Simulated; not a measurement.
## Density of states of Te₂Au

```
CELL_PARAMETERS angstrom
3.59450 -2.20350 0.00000
3.59450 2.20350 0.00000
-0.00354 0.00000 5.06900
ATOMIC_POSITIONS crystal
Te 0.68840 0.68840 0.71220
Te 0.31160 0.31160 0.28780
Au 0.00000 0.00000 0.00000
```

The cell comes from COD entry 9011278, which wasn't checked; take it as a given geometry.

Spin–orbit coupling is left out, though it moves levels of the heavy atoms by tenths of an eV or more.

Theory: DFT, PBE, all-electron LAPW, scalar-relativistic.

Settings: a Γ-centred 9×9×7 k mesh, Fermi–Dirac smearing of 0.03 eV, basis error target 0.5 meV/atom, no spin polarisation.

(1) Where is the centre of the filled Au 5d states between -14 eV and the top of the filled states?

(2) Tabulate the density of states.

Results:

(1) -4.61 eV from the Fermi level.

(2) States per eV and cell, averaged over 0.4 eV, from -5.8 to 4.0 eV, with energies (bin centres) from the Fermi level; empty bins are left out. The partial columns, the largest 4 alone, are projections on Löwdin-orthogonalised atomic shells (those that the program's projection atoms carry: the occupied ones and, for some elements, an empty d or f shell; other empty shells have no column), summed over atoms of an element. Weights on diffuse s and p shells depend on that basis and aren't pure angular character.
```json
{"E (eV)": "-5.7", "total": "4.68", "Te 5p": "1.93", "Au 5d": "2.48", "Au 6s": "0.19", "Te 5s": "0.06"}
{"E (eV)": "-5.3", "total": "5.37", "Te 5p": "1.68", "Au 5d": "3.39", "Au 6s": "0.14", "Te 5s": "0.13"}
{"E (eV)": "-4.9", "total": "3.18", "Te 5p": "0.66", "Au 5d": "2.35", "Au 6s": "0.06", "Te 5s": "0.09"}
{"E (eV)": "-4.5", "total": "7.93", "Te 5p": "0.76", "Au 5d": "6.83", "Au 6s": "0.17", "Te 5s": "0.13"}
{"E (eV)": "-4.1", "total": "4.73", "Te 5p": "0.57", "Au 5d": "3.70", "Au 6s": "0.32", "Te 5s": "0.11"}
{"E (eV)": "-3.7", "total": "2.05", "Te 5p": "0.79", "Au 5d": "0.97", "Au 6s": "0.18", "Te 5s": "0.09"}
{"E (eV)": "-3.3", "total": "1.86", "Te 5p": "1.12", "Au 5d": "0.59", "Au 6s": "0.06", "Te 5s": "0.05"}
{"E (eV)": "-2.9", "total": "2.17", "Te 5p": "1.52", "Au 5d": "0.50", "Au 6s": "0.05", "Te 5s": "0.05"}
{"E (eV)": "-2.5", "total": "2.35", "Te 5p": "1.76", "Au 5d": "0.43", "Au 6s": "0.04", "Te 5s": "0.06"}
{"E (eV)": "-2.1", "total": "2.46", "Te 5p": "1.94", "Au 5d": "0.33", "Au 6s": "0.05", "Te 5s": "0.08"}
{"E (eV)": "-1.7", "total": "2.11", "Te 5p": "1.68", "Au 5d": "0.24", "Au 6s": "0.05", "Te 5s": "0.07"}
{"E (eV)": "-1.3", "total": "1.69", "Te 5p": "1.33", "Au 5d": "0.20", "Au 6s": "0.05", "Te 5s": "0.06"}
{"E (eV)": "-0.9", "total": "1.24", "Te 5p": "0.94", "Au 5d": "0.17", "Au 6s": "0.04", "Te 5s": "0.05"}
{"E (eV)": "-0.5", "total": "1.27", "Te 5p": "0.96", "Au 5d": "0.17", "Au 6s": "0.04", "Te 5s": "0.04"}
{"E (eV)": "-0.1", "total": "1.32", "Te 5p": "1.03", "Au 5d": "0.16", "Au 6s": "0.03", "Te 5s": "0.03"}
{"E (eV)": "0.3", "total": "1.77", "Te 5p": "1.40", "Au 5d": "0.19", "Au 6s": "0.04", "Te 5s": "0.04"}
{"E (eV)": "0.7", "total": "2.06", "Te 5p": "1.65", "Au 5d": "0.22", "Au 6s": "0.05", "Te 5s": "0.04"}
{"E (eV)": "1.1", "total": "1.91", "Te 5p": "1.57", "Au 5d": "0.19", "Au 6s": "0.04", "Te 5s": "0.03"}
{"E (eV)": "1.5", "total": "1.28", "Te 5p": "1.08", "Au 5d": "0.12", "Au 6s": "0.02", "Te 5s": "0.01"}
{"E (eV)": "1.9", "total": "0.34", "Te 5p": "0.28", "Au 5d": "0.03", "Au 6s": "0.02", "Te 5s": "0.00"}
{"E (eV)": "2.3", "total": "0.26", "Te 5p": "0.11", "Au 5d": "0.01", "Au 6s": "0.10", "Te 5s": "0.01"}
{"E (eV)": "2.7", "total": "0.84", "Te 5p": "0.32", "Au 5d": "0.01", "Au 6s": "0.33", "Te 5s": "0.03"}
{"E (eV)": "3.1", "total": "1.51", "Te 5p": "0.56", "Au 5d": "0.02", "Au 6s": "0.53", "Te 5s": "0.05"}
{"E (eV)": "3.5", "total": "1.58", "Te 5p": "0.59", "Au 5d": "0.03", "Au 6s": "0.50", "Te 5s": "0.04"}
{"E (eV)": "3.9", "total": "0.97", "Te 5p": "0.33", "Au 5d": "0.01", "Au 6s": "0.27", "Te 5s": "0.02"}
```

Time and hardware: the run behind this (3 atoms in its input) needed 4.1 min of wall time on one thread (processor not recorded). The program was a development build.
